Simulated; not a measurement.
# TaSe2 (P-3m1): reference runs

How does TaSe2 come out in PBE? The cell is run as given and disturbed.

All numbers are computed with an electronic-structure code; they aren't measurements. Logs are shortened: lines on timing, memory, paths and dates and some standing lists are left out, and cuts for length are marked.

## Step 1: Starting point

Symmetry: P-3m1, No. 164, trigonal system. Conventional cell: a = 3.510 Å, b = 3.510 Å, c = 6.600 Å, α = 90.00°, β = 90.00°, γ = 120.00°. Ta (site symmetry -3m) has 6 Se at 2.60 Å as nearest neighbours. Around Se (site symmetry 3m) lie 3 Ta at 2.60 Å.

The cell is a database's computed one.

## Step 2: Single point, PBE

The input, input.yaml:

```yaml
crystal:
  lattice:
    - [3.5098476785, 0.0, 0.0]
    - [-1.7549238393, 3.039617253, 0.0]
    - [0.0, 0.0, 6.59959885]
  atoms:
    - { symbol: Ta, position: [0.0, 0.0, 0.0] }
    - { symbol: Se, position: [0.3333333333, 0.6666666667, 0.24660727] }
    - { symbol: Se, position: [0.6666666667, 0.3333333333, 0.75339273] }
kpoints:
  mp_grid: { grid: [9, 9, 4] }
scf:
  occupations: { method: fermi_dirac, width: 0.05 }
hamiltonian:
  xc: pbe
  pseudopotentials: { kind: all_electron, lapw: { basis_error: 0.001 } }
output:
  forces: true
  stress: true
  eigenvalues: true
  populations: true
```

Potentials or basis: all-electron LAPW, scalar-relativistic.

On the command line:

```console
$ dft run input.yaml --threads 2 --pin off --max-ram 5120MiB --backend cpu --events-out ev --progress --plain --runs-dir out
```

Output:

```text
Warning: RAYON_NUM_THREADS=2 ignored (pool sized by the plan → 2); use --threads N
Ta: projections on atomic orbitals take those of the free atom 1s2 2s2 2p6 3s2 3p6 3d10 4s2 4p6 4d10 4f14 5s2 5p6 5d3 6s2, of charge +0.00 (hamiltonian.pseudopotentials.projection_atoms)
Se: projections on atomic orbitals take those of the free atom 1s2 2s2 2p6 3s2 3p6 3d10 4s2 4p4, of charge +0.00 (hamiltonian.pseudopotentials.projection_atoms)
LAPW: plane waves up to 8.791 Å⁻¹, error target 1.0e-3 eV per atom; small_component_spin mean_spin; Se in spheres of 1.231 Å, 24 of its electrons in bands, Dirac shells []; Ta in spheres of 1.368 Å, 43 of its electrons in bands, Dirac shells [] (how accurate: hamiltonian.pseudopotentials.lapw.basis_error, Limitations)
Engine: dft, aarch64-unknown-linux-gnu
Pseudopotentials: kind: all_electron
Pseudopotential: Ta, LAPW, valence charge 43, lapw/all_electron/scalar/gaussian/Ta, Koelling and Harmon's equation, gaussian nucleus
Pseudopotential: Se, LAPW, valence charge 24, lapw/all_electron/scalar/gaussian/Se, Koelling and Harmon's equation, gaussian nucleus
Functional definition: PBE
  parameter kappa = 0.804
  parameter beta = 0.06672455060314922
  exchange = pbe_x(kappa = kappa, mu = beta*pi^2/3)
  correlation = pbe_c(beta = beta)
Crystal: 3 atoms, lattice volume = 70.408 Å³
Basis set: ecut = 294.46742229608384 eV, 799 PW (Γ), exchange–correlation at level 2
Bands: 55, of which v1, the nominal top of the filled ones, is band 46 counted from 1 (45 counted from 0)
Symmetry: 12 space group operations
Space group: P-3m1 (ITA 164), of the structure as read, at distance tolerance 4.1e-5 Å
k-points: 43 of 324
Non-local potential: Ta, projectors of the file, none
Non-local potential: Se, projectors of the file, none
Initial density: superposition of atomic densities (chi_scale 0.1, normalization cell, long waves kept (reshape's long-wave potential 0.40 eV rms))
Initial wavefunctions: plane waves of lowest kinetic energy (no species holds an atomic orbital)
Functional: x = pbe(κ = 0.804, μ = 0.2195149727645171), c = pbe(β = 0.06672455060314922)
iter 1 solved again at ethr=9.82e-4 eV; its pass at ethr=1.00e-1 eV (dr2=8.94e-1 eV) is discarded
SCF iter   1: F=—  HF=-556823.147055 eV  |F-HF|=—  |Δ(HF+E_count)|=         —  Δρ=3.10e-2  dr2=8.95e-1  ethr=9.82e-4  ⟨swp⟩=2.0  Hψ=14487  notcnv=0
preconditioner: auto → LDOS  [metal: Δε(μ)=0.053 eV  Ē_g=17.443 eV  σ=0.050 eV  W_gap=0.24  n_scr=34 (ndim 8)  ℏωp=24.6 eV  f_vac=0.200  D(μ)=1.73/eV (n_scr^D=10)  β→1.0]
SCF iter   2: F=—  HF=-556822.903367 eV  |F-HF|=—  |Δ(HF+E_count)|=   2.44e-1  Δρ=1.22e-2  dr2=1.34e-1  ethr=9.82e-4  ⟨swp⟩=3.0  Hψ=7544  notcnv=0
SCF iter   3: F=—  HF=-556822.871664 eV  |F-HF|=—  |Δ(HF+E_count)|=   3.17e-2  Δρ=5.00e-3  dr2=2.44e-2  ethr=1.47e-4  ⟨swp⟩=3.0  Hψ=7605  notcnv=0
SCF iter   4: F=—  HF=-556822.820371 eV  |F-HF|=—  |Δ(HF+E_count)|=   5.13e-2  Δρ=3.18e-3  dr2=9.51e-3  ethr=2.68e-5  ⟨swp⟩=2.0  Hψ=6963  notcnv=0
iter 5 solved again at ethr=6.98e-7 eV; its pass at ethr=1.04e-5 eV (dr2=6.35e-4 eV) is discarded
SCF iter   5: F=—  HF=-556822.816212 eV  |F-HF|=—  |Δ(HF+E_count)|=         —  Δρ=8.99e-4  dr2=6.35e-4  ethr=6.98e-7  ⟨swp⟩=2.0  Hψ=11774  notcnv=0
the basis was enlarged: its passes take 264.6 KiB over the memory plan, 2 of 2 planned eigensolver slots
SCF iter   6: F=—  HF=-556822.815947 eV  |F-HF|=—  |Δ(HF+E_count)|=   2.65e-4  Δρ=1.69e-4  dr2=2.00e-5  ethr=6.98e-7  ⟨swp⟩=2.0  Hψ=6962  notcnv=0
SCF iter   7: F=—  HF=-556822.815920 eV  |F-HF|=—  |Δ(HF+E_count)|=   2.77e-5  Δρ=5.62e-5  dr2=2.14e-6  ethr=2.20e-8  ⟨swp⟩=2.3  Hψ=6976  notcnv=0
SCF iter   8: F=—  HF=-556822.815918 eV  |F-HF|=—  |Δ(HF+E_count)|=   1.49e-6  Δρ=2.30e-5  dr2=3.23e-7  ethr=2.35e-9  ⟨swp⟩=3.0  Hψ=7073  notcnv=0
SCF iter   9: F=-556822.815918 eV  HF=-556822.815918 eV  |F-HF|=2.53e-8  |Δ(HF+E_count)|=   9.17e-8  Δρ=4.74e-6  dr2=1.51e-8  ethr=3.55e-10  ⟨swp⟩=3.0  Hψ=7219  notcnv=0
SCF 1 converged in 9 iterations: F = -556822.815918 eV  dr2 = 1.51e-8
SCF converged after 9 iterations
Free energy (F): -556822.815918 eV
Harris-Foulkes:  -556822.815918 eV  (|F-HF|=2.53e-8)
Internal energy: -556822.798863 eV  (E = F + TS)
E sigma→0 (E₀):  -556822.807391 eV
Entropy (-TS):   -0.017055 eV (-5.685 meV/atom)
Fermi energy:    12.708215 eV
--- Per-component energies (eV) ---
  E_band       = -7693.215042
  E_kinetic    = 609323.393206
  E_xc         = -13415.143613
  E_electrostatic = -1152731.048457  (all electrons and nuclei)
  E_smearing   = -0.017055  (= −TS)
  E_closure    = 0.000000  (closes the sum)
  E_atoms      = -556803.713571  (free atoms, spherical and without spin; not in F)
  Σ components = -556822.815918   (vs F -556822.815918, Δ=0.00e0)
  Basis errors (estimates in eV, not in F): energy 4.2e-4 per atom: plane waves 3.9e-4 (2.2e-4 summed), levels above the bands 1.0e-79, relativity 5.7e-8, radial functions 3.8e-5, core shells 5.4e-8; eigenvalues (radial functions only) 1.7e-6; not estimated: angular momenta, meshes, grids; target (lapw.basis_error) 1.0e-3; muffin-tin radii Se 1.231 Å, Ta 1.368 Å
--- Forces (eV/Å), atoms counted from 1 ---
  atom   1  Ta     0.00000000     0.00000000     0.00000000
  atom   2  Se     0.00000000     0.00000000     0.30878455
  atom   3  Se    -0.00000000    -0.00000000    -0.30878455
  max |Σ_I F_I| component: 5.78e-19 eV/Å
--- Stress (GPa, compression-positive) ---
        0.628701      -0.000000       0.000000
       -0.000000       0.628701       0.000000
        0.000000       0.000000       2.689654
  P = ⅓ Tr σ = 1.3157 GPa (13.157 kbar)
--- Band table (eV; the first three rows and the last of 43) ---
  k-point 0: bands = ["-383.5276", "-383.5276", "-383.4974", "-205.0899", "-205.0899", "-205.0628", "-205.0571", "-205.0571", "-195.3941", "-195.3941", "-134.8656", "-134.8656", "-134.8656", "-134.8656", "-134.8532", "-134.8532", "-56.0967", "-35.0872", "-35.0872", "-35.0867", "-35.0867", "-35.0772", "-35.0772", "-35.0769", "-35.0769", "-35.0714", "-35.0710", "-22.5643", "-22.5643", "-22.5350", "-7.9872", "-7.9695", "-7.9429", "-7.9429", "-7.9314", "-7.9261", "-7.9261", "-1.9490", "-0.5859", "6.3637", "9.4788", "9.4788", "11.3900", "12.5695", "12.5695", "12.6664", "12.8631", "12.8631", "16.5871", "16.5871", "16.9494", "17.8655", "21.8138", "21.8138", "23.0846"]
  k-point 1: bands = ["-383.5276", "-383.5276", "-383.4974", "-205.0899", "-205.0899", "-205.0628", "-205.0571", "-205.0571", "-195.3941", "-195.3941", "-134.8656", "-134.8656", "-134.8656", "-134.8656", "-134.8532", "-134.8532", "-56.0967", "-35.0872", "-35.0872", "-35.0866", "-35.0866", "-35.0772", "-35.0772", "-35.0770", "-35.0770", "-35.0713", "-35.0711", "-22.5643", "-22.5643", "-22.5351", "-7.9872", "-7.9695", "-7.9429", "-7.9429", "-7.9314", "-7.9261", "-7.9261", "-1.8768", "-0.7087", "6.7173", "9.4882", "9.4882", "10.3894", "12.5233", "12.5233", "12.8583", "12.8583", "13.1760", "16.6974", "16.6974", "17.6300", "17.9996", "21.8700", "21.8700", "21.9368"]
  k-point 2: bands = ["-383.5276", "-383.5276", "-383.4974", "-205.0899", "-205.0899", "-205.0628", "-205.0571", "-205.0571", "-195.3941", "-195.3941", "-134.8656", "-134.8656", "-134.8656", "-134.8656", "-134.8532", "-134.8532", "-56.0967", "-35.0872", "-35.0872", "-35.0866", "-35.0866", "-35.0772", "-35.0772", "-35.0770", "-35.0770", "-35.0713", "-35.0712", "-22.5643", "-22.5643", "-22.5351", "-7.9872", "-7.9695", "-7.9429", "-7.9429", "-7.9314", "-7.9261", "-7.9261", "-1.7885", "-0.8459", "7.2019", "9.4977", "9.4977", "9.5362", "12.4784", "12.4784", "12.8533", "12.8533", "13.4070", "16.8106", "16.8106", "18.0412", "18.7403", "20.8936", "21.9063", "21.9063"]
  k-point 42: bands = ["-383.5276", "-383.5276", "-383.4974", "-205.0899", "-205.0899", "-205.0628", "-205.0571", "-205.0571", "-195.3941", "-195.3941", "-134.8656", "-134.8656", "-134.8656", "-134.8656", "-134.8532", "-134.8532", "-56.0897", "-35.0869", "-35.0860", "-35.0860", "-35.0855", "-35.0773", "-35.0773", "-35.0770", "-35.0770", "-35.0701", "-35.0701", "-22.6851", "-22.6851", "-22.4931", "-7.9815", "-7.9751", "-7.9421", "-7.9421", "-7.9299", "-7.9299", "-7.9252", "-0.1398", "-0.1398", "7.6253", "7.8091", "7.8091", "9.2395", "9.4752", "9.4752", "13.9661", "13.9698", "13.9698", "17.1677", "17.1677", "19.5355", "19.8844", "19.8844", "20.0231", "23.5555"]
--- Löwdin populations: 3 sites ---
  site symbol       q [e]
     0     Ta     72.4987
     1     Se     34.1663
     2     Se     34.1663
  spilling = 0.001196 (of n_electrons = 141.000000)
```

populations.tsv:

```text
# site	symbol	l	j	q
# orbitals = lowdin
# n_electrons = 141.000000
# spilling = 0.001196
# projection_atom_Ta: 1s2 2s2 2p6 3s2 3p6 3d10 4s2 4p6 4d10 4f14 5s2 5p6 5d3 6s2
# projection_atom_Se: 1s2 2s2 2p6 3s2 3p6 3d10 4s2 4p4
0	Ta	0_1S	-	2.000000
0	Ta	0_2S	-	1.999991
0	Ta	0_3S	-	1.999889
0	Ta	0_4S	-	1.998831
0	Ta	0_5S	-	1.978192
0	Ta	0_6S	-	0.617421
0	Ta	1_2P	-	6.000000
0	Ta	1_3P	-	6.000000
0	Ta	1_4P	-	5.999984
0	Ta	1_5P	-	5.997371
0	Ta	2_3D	-	10.000000
0	Ta	2_4D	-	9.999968
0	Ta	2_5D	-	3.907681
0	Ta	3_4F	-	13.999416
1	Se	0_1S	-	1.999995
1	Se	0_2S	-	1.999753
1	Se	0_3S	-	1.994768
1	Se	0_4S	-	1.816659
1	Se	1_2P	-	5.999996
1	Se	1_3P	-	5.998795
1	Se	1_4P	-	4.357097
1	Se	2_3D	-	9.999259
2	Se	0_1S	-	1.999995
2	Se	0_2S	-	1.999753
2	Se	0_3S	-	1.994768
2	Se	0_4S	-	1.816659
2	Se	1_2P	-	5.999996
2	Se	1_3P	-	5.998795
2	Se	1_4P	-	4.357097
2	Se	2_3D	-	9.999259
```

Run time: 24 s. Hardware: 2 threads of Arm Neoverse V2, shared host; peak memory 0.56 GiB.

What came out:

```
Free energy            : -556822.8159 eV
Pressure               : 1.3 GPa
Largest force          : 0.309 eV/Å
Band gap on the k mesh : none (metal or under the smearing width)
Loewdin charges        : Ta +0.50; Se -0.17 e
```

Forces on the atoms (eV/Å):
```
Ta   0.000  0.000  0.000
Se   0.000  0.000  0.309
Se   0.000  0.000 -0.309
```

Levels at points of the mesh, in eV from the Fermi level:
```tsv
k point	band 42	band 43	band 44	band 45	band 46	band 47	band 48	band 49	band 50	band 51
(0.00, 0.00, 0.00)	-3.23	-1.32	-0.14	-0.14	-0.04	0.15	0.15	3.88	3.88	4.24
(0.00, 0.00, -0.50)	-3.21	-3.17	-0.23	-0.23	0.15	0.15	0.70	4.10	4.10	5.33
```

Caveat: the atomic charges don't sum to the cell's charge; this functional lacks dispersion, which binds the layers, so the pressure and a relaxed spacing across them are unreliable. Spin-orbit coupling is left out, which matters for the levels of Ta.

## Step 3: Equation of state, PBE

Potentials or basis: all-electron LAPW, scalar-relativistic.

No new run: the results of the series are fitted here.

Results:

| Property | Result |
| --- | --- |
| Equilibrium volume | 23.78 Å³/atom |
| Bulk modulus at fixed shape and positions | 98 GPa |
| Pressure derivative of the bulk modulus | 4.2 |

Energy against volume, from the lowest point:
```csv
volume (Å³/atom),energy (meV/atom)
22.061,42.84
22.531,21.63
23.000,7.89
23.469,0.90
23.939,0.00
24.408,4.60
24.878,14.18
```

Caveat: the cell was scaled at fixed shape and fractional positions, which overstates the stiffness of a crystal with free parameters, most of all of layers and chains; this functional lacks dispersion, which binds the layers, so the pressure and a relaxed spacing across them are unreliable. Spin-orbit coupling is left out, which matters for the levels of Ta.

## Step 4: Single point, PBE (atoms moved at random, drawn with an rms of 0.05 Å)

input.yaml: that of step 2 with these lines changed.

```diff
@@ -6,5 +6,5 @@
   atoms:
-    - { symbol: Ta, position: [0.0, 0.0, 0.0] }
-    - { symbol: Se, position: [0.3333333333, 0.6666666667, 0.24660727] }
-    - { symbol: Se, position: [0.6666666667, 0.3333333333, 0.75339273] }
+    - { symbol: Ta, position: [-0.017149, -0.009596, -0.002805] }
+    - { symbol: Se, position: [0.325534, 0.678516, 0.244613] }
+    - { symbol: Se, position: [0.66716, 0.334827, 0.754363] }
 kpoints:
```

Potentials or basis: all-electron LAPW, scalar-relativistic.

On the command line:

```console
$ dft run input.yaml --threads 2 --pin off --max-ram 5120MiB --backend cpu --events-out ev --progress --plain --runs-dir out
```

Output:

```text
Warning: RAYON_NUM_THREADS=2 ignored (pool sized by the plan → 2); use --threads N
Ta: projections on atomic orbitals take those of the free atom 1s2 2s2 2p6 3s2 3p6 3d10 4s2 4p6 4d10 4f14 5s2 5p6 5d3 6s2, of charge +0.00 (hamiltonian.pseudopotentials.projection_atoms)
Se: projections on atomic orbitals take those of the free atom 1s2 2s2 2p6 3s2 3p6 3d10 4s2 4p4, of charge +0.00 (hamiltonian.pseudopotentials.projection_atoms)
LAPW: plane waves up to 8.985 Å⁻¹, error target 1.0e-3 eV per atom; small_component_spin mean_spin; Se in spheres of 1.212 Å, 24 of its electrons in bands, Dirac shells []; Ta in spheres of 1.346 Å, 43 of its electrons in bands, Dirac shells [] (how accurate: hamiltonian.pseudopotentials.lapw.basis_error, Limitations)
Engine: dft, aarch64-unknown-linux-gnu
Pseudopotentials: kind: all_electron
[... 61 lines left out ...]
  k-point 1: bands = ["-383.5017", "-383.5002", "-383.4714", "-205.0633", "-205.0627", "-205.0369", "-205.0308", "-205.0302", "-195.4183", "-195.3878", "-134.8956", "-134.8867", "-134.8752", "-134.8661", "-134.8557", "-134.8439", "-56.0741", "-35.1167", "-35.1113", "-35.1027", "-35.1021", "-35.0939", "-35.0853", "-35.0792", "-35.0714", "-35.0698", "-35.0617", "-22.5517", "-22.5434", "-22.5194", "-7.9614", "-7.9434", "-7.9173", "-7.9170", "-7.9063", "-7.9010", "-7.9003", "-1.9093", "-0.7158", "6.7111", "9.4162", "9.4553", "10.4065", "12.4009", "12.4117", "12.9037", "12.9786", "13.2263", "16.6220", "16.7887", "17.6680", "18.0284", "21.8072", "21.8878", "21.9475"]
  k-point 2: bands = ["-383.5017", "-383.5002", "-383.4714", "-205.0633", "-205.0627", "-205.0369", "-205.0308", "-205.0302", "-195.4183", "-195.3878", "-134.8956", "-134.8867", "-134.8752", "-134.8661", "-134.8557", "-134.8439", "-56.0741", "-35.1167", "-35.1113", "-35.1027", "-35.1021", "-35.0939", "-35.0853", "-35.0792", "-35.0714", "-35.0698", "-35.0617", "-22.5517", "-22.5434", "-22.5195", "-7.9614", "-7.9434", "-7.9173", "-7.9170", "-7.9063", "-7.9010", "-7.9003", "-1.8256", "-0.8474", "7.1846", "9.3920", "9.4273", "9.6386", "12.3672", "12.3766", "12.8969", "12.9685", "13.4473", "16.7337", "16.8992", "18.0656", "18.7814", "20.8437", "21.9005", "21.9145"]
  k-point 162: bands = ["-383.5017", "-383.5002", "-383.4714", "-205.0633", "-205.0627", "-205.0369", "-205.0308", "-205.0302", "-195.4183", "-195.3878", "-134.8956", "-134.8867", "-134.8752", "-134.8661", "-134.8557", "-134.8439", "-56.0683", "-35.1165", "-35.1096", "-35.1029", "-35.1020", "-35.0934", "-35.0846", "-35.0786", "-35.0714", "-35.0700", "-35.0606", "-22.6970", "-22.5965", "-22.4852", "-7.9533", "-7.9514", "-7.9202", "-7.9133", "-7.9050", "-7.9024", "-7.9006", "-0.6148", "-0.2023", "6.8875", "7.8053", "8.8722", "9.2294", "10.1348", "10.4702", "12.4796", "14.4783", "15.1451", "16.0918", "16.9489", "18.0743", "19.0093", "20.7484", "21.4513", "22.9297"]
--- Löwdin populations: 3 sites ---
  site symbol       q [e]
     0     Ta     72.5068
     1     Se     34.1662
     2     Se     34.1583
  spilling = 0.001197 (of n_electrons = 141.000000)
```

It took 2.9 min on 2 threads of Arm Neoverse V2, shared host; peak memory 1.2 GiB.

What came out:

```yaml
Free_energy: -556822.7931 eV
Pressure: 2.1 GPa
Largest_force: 0.663 eV/Å
Band_gap_on_the_k_mesh: none (metal or under the smearing width)
Loewdin_charges: Ta +0.49; Se -0.17, -0.16 e
```

Forces on the atoms (eV/Å):
```
Ta   0.119  0.292  0.309
Se   0.105 -0.237  0.312
Se  -0.224 -0.055 -0.622
```

Stress tensor (GPa, compression positive):
```
 1.41 -0.48  1.18
-0.48  0.98 -0.67
 1.18 -0.67  3.81
```

Levels at points of the mesh, in eV from the Fermi level:
```
            k point  band 44  band 45  band 46  band 47  band 48  band 49
 (0.00, 0.00, 0.00)    -0.29    -0.29    -0.02     0.24     0.27     3.80
(0.00, 0.00, -0.50)    -0.35    -0.34     0.18     0.25     0.73     4.01
```

Caveat: the atomic charges don't sum to the cell's charge. Spin-orbit coupling is left out, which matters for the levels of Ta.

## Step 5: The runs side by side

```tsv
task	cell	cutoff (eV)	gap on the mesh (eV)	pressure (GPa)	largest force (eV/Å)
single point	as given	294	none	1.3	0.31
equation of state	as given	-	-	-	-
single point	atoms moved at random, drawn with an rms of 0.05 Å	308	none	2.1	0.66
```

Alike in all rows: level PBE; potentials or basis all-electron LAPW, scalar-relativistic; no spin polarisation; k mesh 9 × 9 × 4; smearing fermi-dirac 0.05 eV; basis error allowed 0.001 eV/atom.

Caveats: this functional lacks dispersion, which binds the layers, so the pressure and a relaxed spacing across them are unreliable (some runs); the cell was scaled at fixed shape and fractional positions, which overstates the stiffness of a crystal with free parameters, most of all of layers and chains (some runs).

Compare energies only between runs with the same functional and basis.
